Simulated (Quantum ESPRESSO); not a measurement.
## ScGa3 under changes of volume

One of the cells (17.167 Å³/atom); the others are scaled copies at fixed shape and fractional positions:

```xyz
4
Lattice="4.0950 0.0000 0.0000 0.0000 4.0950 0.0000 0.0000 0.0000 4.0950" Properties=species:S:1:pos:R:3 pbc="T T T"
Ga    2.0475    2.0475    0.0000
Ga    2.0475    0.0000    2.0475
Ga    0.0000    2.0475    2.0475
Sc    0.0000    0.0000    0.0000
```

```yaml
Program: Quantum ESPRESSO 7.5
Functional: r2SCAN
Potentials_or_basis: SG15 PBE 1.2
Cutoff: 1197 eV
Density_cutoff: 4789 eV
k_mesh: 5 × 5 × 5
Occupations: fermi-dirac, width 0.05 eV
Spin: no spin polarisation
```

| volume (Å³/atom) | energy over the lowest point (meV/atom) | pressure (GPa) |
| --- | --- | --- |
| 16.137 | 2.41 | 2.2 |
| 16.481 | 0.00 | 0.1 |
| 16.824 | 1.83 | -1.7 |
| 17.167 | 7.37 | -3.3 |
| 17.511 | 16.18 | -4.7 |
| 17.854 | ? | ? |
| 18.197 | 41.89 | -6.9 |

Task: What does the run at 17.854 Å³/atom give?

Result: Energy over the lowest point 27.83 meV/atom; pressure -5.9 GPa.

Worked out: A Birch-Murnaghan fit of order 3 (a polynomial in V^(-2/3)) to the other rows has its minimum at 16.50 Å³/atom with B0 = V·E''(V) = 94 GPa and B' = 5.4. It gives 27.80 meV/atom at 17.854 Å³/atom, against the run's 27.83, and -dE/dV = -6.0 GPa, against -5.9.

Energies are extrapolated to zero smearing.

Caveats: the potentials were made for another functional, which shifts forces and pressure.

Timing: 7 timed runs behind this (r2SCAN single point; inputs of 4 atoms) took 1.7 to 2.3 min of wall time each (median 1.9 min), on 4 MPI ranks of Intel Xeon 6975P-C (Granite Rapids). Launch command: `OMP_NUM_THREADS=1 mpirun -n 4 pw.x -nk 2 -in pw.in > pw.out`. The hosts were shared with other jobs.
